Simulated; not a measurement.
Crystal: HoHg.

```
CELL_PARAMETERS angstrom
3.64600 0.00000 0.00000
0.00000 3.64600 0.00000
0.00000 0.00000 3.64600
ATOMIC_POSITIONS crystal
Hg 0.00000 0.00000 0.00000
Ho 0.50000 0.50000 0.50000
```

Alike in all runs: program unnamed; functional PBE; potentials or basis built-in PAW; cutoff 420 eV (not typed: the program's choice for these potentials); k mesh 7 × 7 × 7; occupations fermi-dirac, width 0.05 eV.

Starts and where they ended:

| start | free energy over the lowest (meV/atom) | net moment (μB) | site or absolute moments (μB) | gap |
| --- | --- | --- | --- | --- |
| collinear spin, ferromagnetic start of up to 4 μB | 0.0 | 3.45 | Hg -0.02; Ho +3.47 | none (metal or under the smearing width) |
| no spin polarisation | 1275.1 | - | - | none (metal or under the smearing width) |
| collinear spin, random start of up to 1.52 μB | 0.0 | -3.45 | Hg +0.02; Ho -3.47 | none (metal or under the smearing width) |

Allowing spin polarisation gains 1275 meV/atom. A still lower state may exist.

Caveats: without U or exact exchange the f levels are misplaced, which can close gaps and shift moments and volumes; the magnetic or orbital state may not be the lowest (some runs).

Timing: 3 timed runs behind this (PBE single point; inputs of 2 atoms) needed 1.5 to 33 s of wall time each, on 2 threads of Arm Neoverse V1. Launch command: `dft run input.yaml --threads 2 --pin off --max-ram 5632MiB --backend cpu --events-out ev --progress --plain --runs-dir out`. The hosts were shared, and the program was a development build.
